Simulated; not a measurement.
Input and command of a plane-wave DFT calculation:

```yaml
crystal:
  lattice:
    - [3.8926748905, 0.0, 0.0]
    - [0.0, 3.8926748905, 0.0]
    - [0.0, 0.0, 32.6428502068]
  atoms:
    - { symbol: Zr, position: [0.494333965, 0.4367243677, 0.5340800858] }
    - { symbol: S, position: [-0.0012646207, -0.0441087151, 0.5239447619] }
    - { symbol: Zr, position: [0.0379496552, 0.0681333291, 0.6022449612] }
    - { symbol: S, position: [0.5278492548, 0.5405731447, 0.6135923051] }
    - { symbol: Zr, position: [0.4917273247, 0.4307969722, 0.6939686799] }
    - { symbol: S, position: [0.0030169907, -0.0450700694, 0.6824988522] }
    - { symbol: Zr, position: [0.0352244312, 0.0872110526, 0.7579851194] }
    - { symbol: S, position: [0.5241870204, 0.5530195136, 0.7741761276] }
basis:
  ecutwfc: 420
kpoints:
  mp_grid: { grid: [9, 9, 1] }
hamiltonian:
  xc: pbe
scf:
  occupations: { method: gaussian, width: 0.1 }
output:
  forces: true
  stress: true
  eigenvalues: true
  write_density: true
  write_potential: true
  elf: true
  volumetric_format: npy
efield:
  axis: 3
  dipole_correction: true
  ramp_width: 0.04
```

```bash
dft run input.yaml --threads 4 --pin off --max-ram 10240MiB --backend cpu --events-out ev --progress --plain --runs-dir out
```

Processor: Intel(R) Xeon(R) 6975P-C (Granite Rapids), 4 threads, on a host shared with other jobs.

Estimate time, memory and problem size.

About 16 s on 4 threads of Intel(R) Xeon(R) 6975P-C (Granite Rapids), on a shared host, peak memory 1.2 GiB. It solves 44 bands at 41 k points (the mesh reduced by symmetry) with about 9757 plane waves, in 7 SCF iterations.
